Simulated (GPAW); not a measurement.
GaAs, 4 atoms in the cell. The structure is hexagonal, space group P6_3mc (No. 186). Conventional cell: a = 3.994 Å, b = 3.994 Å, c = 6.586 Å, α = 90.00°, β = 90.00°, γ = 120.00°. As (site symmetry 3m) has 4 Ga at 2.45 to 2.46 Å as nearest neighbours. Ga (site symmetry 3m) is surrounded by 4 As at 2.45 to 2.46 Å. Measurements of this composition are mostly on another form, of space group No. 216.

```yaml
Program: GPAW 26.7.0
Task: relaxation of cell and atoms
Functional: RPBE
Dispersion: D3
Potentials_or_basis: the program's PAW data sets (release 1.2.1) made for this functional
Cutoff: 600 eV
Basis: pw
k_mesh: 6 × 6 × 3
Occupations: fermi-dirac, width 0.05 eV
Spin: no spin polarisation
Maxiter: 150
Optimizer: FIRE
Fmax: 0.02 eV/Å
Max_steps: 100
```

Potentials or basis: the program's PAW data sets (release 1.2.1) made for this functional, pw.

Launch:

```bash
$ OMP_NUM_THREADS=1 python run.py
```

Hardware: 1 thread of Arm Neoverse V2, with other jobs on the host.

Problem. How long does it take, and how much memory?

Solution. Run time: 2.7 min on 1 thread of Arm Neoverse V2 (shared host), peak memory 0.24 GiB. Counts: scf iterations 124, plane waves 3051, bands 18, k points 17, ion steps 17.
